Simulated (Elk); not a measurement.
**In: single point with PBE**

Slab: In, a slab with vacuum.

```
In
1.0
     3.33927    0.00000    0.00000
    -1.66964    2.89190    0.00000
     0.00000    0.00000   23.20746
In
4
Direct
  0.66667 0.33333 0.32317
  0.33333 0.66667 0.44131
  0.66667 0.33333 0.55869
  0.33333 0.66667 0.67683
```

The cell isn't the ideal one: the (0 0 1) slab of In, cut from the database cell, not relaxed.

| Item | Value |
| --- | --- |
| Program | Elk 11.2.3 (patched build) |
| Task | single point |
| Functional | PBE |
| Potentials or basis | APW+lo |
| rgkmax | 8 |
| k mesh | 9 × 9 × 1 |
| Occupations | fermi-dirac, width 0.05 eV |
| Spin | no spin polarisation |
| tasks | [0, 33, 43, 53] |
| Muffin-tin radii | In 2.6 bohr |
| gmaxvr | 14 |
| lmaxapw | 9 |
| lmaxo | 8 |
| nrmtscf | 1.5 |
| nempty | 8 |
| epspot | 1e-06 |
| epsengy | 1e-05 |
| maxscl | 120 |
| tforce | yes |
| tshift | no |

| Quantity | Value |
| --- | --- |
| Largest force | 0.099 eV/Å |
| Band gap on the k mesh | none (metal or under the smearing width) |
| Work function | 3.73 eV |
| Density of states at the Fermi level | 1.97 states/eV per cell |

Forces in eV/Å, atoms in the order of the input:
```
In   0.000  0.000 -0.083
In   0.000  0.000  0.099
In   0.000  0.000 -0.099
In   0.000  0.000  0.083
```

Levels at points of the mesh, in eV from the Fermi level:
```tsv
k point	band 34	band 35	band 36	band 37	band 38	band 39	band 40	band 41	band 42	band 43
(0.00, 0.00, 0.00)	-8.46	-7.15	-5.44	-2.51	-0.19	2.18	3.47	3.61	5.24	5.57
```

It took 37 s on 8 threads of Arm Neoverse V2 (shared host), peak memory 0.63 GiB.

Caveat: levels beside a vacuum are less certain in this program; with lmaxo under 10 this program's forces and energies of distorted or low-symmetry cells aren't converged; forces at this basis size can be off by some per cent; some core charge leaks from the spheres.
